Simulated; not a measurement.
**Ir₂P**

**The experiment.** The Crystallography Open Database holds a cell as deposited of cubic Ir2P (space group Fm-3m), temperature not stated (1960): a = 5.543 Å, 14.19 Å³/atom.

Method: r²SCAN, scalar-relativistic; no spin polarisation; PAW, 500 eV, 10×10×10 k-mesh, Gaussian smearing of 0.05 eV. The datasets are the program's generated set soft_2.

```
P Ir
1.0
     0.00000    2.77395    2.77395
     2.77395    0.00000    2.77395
     2.77395    2.77395    0.00000
P Ir
1 2
Direct
  0.00000 0.00000 0.00000
  0.25000 0.25000 0.25000
  0.75000 0.75000 0.75000
```

The chain of runs began from a cell as deposited in COD, expanded in volume.

The cell above was scaled in volume, its shape and atoms being fixed by the lattice's symmetry. Energies are counted from the cell above.

The cell is relaxed to zero pressure at this level.

```csv
V (Å³/atom),ΔE (meV/atom),P from the stress (GPa)
13.661,23.08,13.57
13.945,5.51,6.37
14.230,0.00,-0.03
14.515,5.20,-5.71
14.799,19.90,-10.75
15.226,57.46,-17.24
```

**Question.** Do the energies and the pressures agree? Compare −ΔE/ΔV between neighbouring points (1 meV/Å³ = 0.1602 GPa) with the mean of their pressures.

**Answer.** 
```csv
interval (Å³/atom),−ΔE/ΔV (GPa),mean P (GPa)
13.66 to 13.95,9.9,10.0
13.95 to 14.23,3.1,3.2
14.23 to 14.51,-2.9,-2.9
14.51 to 14.80,-8.3,-8.2
14.80 to 15.23,-14.1,-14.0
```
They differ by 0.10 GPa at most.

**Question.** What do the two routes give for V0, B0 and B0′?

**Answer.** A third-order Birch–Murnaghan fit of the energies: V0 = 14.23 Å³/atom, B0 = 301 GPa, B0′ = 5.0. A polynomial of P in ln V, with B = −dP/d ln V at P = 0: V0 = 14.23 Å³/atom, B0 = 301 GPa, B0′ = 5.0.

B0·V0 = 301.1 GPa × 14.23 Å³ = 26.74 eV/atom sets the scale: near the minimum ΔE ≈ ½ B0 V0 x², with x = V/V0 − 1, and a pressure of 3.0 GPa squeezes the volume by about 1 %. At the ends of the curve: x = −4.0 % predicts 21.3 meV/atom and the run gives 23.1; x = +7.0 % predicts 65.7 meV/atom and the run gives 57.5. Compression costs more and expansion less than the parabola says, since the crystal stiffens as it shrinks; B0′ measures that.

**Comparison.** The computed cell (5.548 Å, 14.23 Å³/atom) differs from the database's by +0.3 % in volume, about +0.1 % in length. Agreement this close is partly luck: the calculation is for a static lattice, the crystal has zero-point motion and thermal expansion.

For elements this heavy, spin–orbit coupling would shift levels and gaps; it isn't included here. The cell is a metal with an odd number of electrons, and spin polarisation wasn't tried.

Ir₂P resists compression strongly: its bulk modulus of 301 GPa is in the range of stiff transition-metal compounds, though below that of elemental iridium. The structure is antifluorite, but the ionic picture familiar from alkali-metal oxides fits poorly here, because iridium and phosphorus have similar electronegativities. The stiffness more probably comes from covalent mixing of Ir 5d with P 3p states, together with d–d bonding across the iridium sublattice, whose nearest contacts are only slightly longer than in the metal. The asymmetry of the energy curve follows from the steep rise of Pauli repulsion as the filled shells are pushed together, while the bonding attraction fades more gradually on expansion.

The match between energies and stresses supports the numerical soundness of the equation of state, but it doesn't test the functional, since both routes share it. Uniform scaling also probes only the volume response, so a high bulk modulus here establishes neither hardness nor resistance to shear.

Cost: 6 of the runs behind this (r2SCAN single point; inputs of 3 atoms) took 0.58 to 5.1 s of wall time each (median 0.64 s), on 4 threads of AMD EPYC 9R45 (Zen 5). Launch command: `dft run input.yaml --threads 4 --pin off --max-ram 7168MiB --backend cpu --events-out ev --progress --plain --runs-dir out`. The hosts were shared with other jobs. The program was a development build.
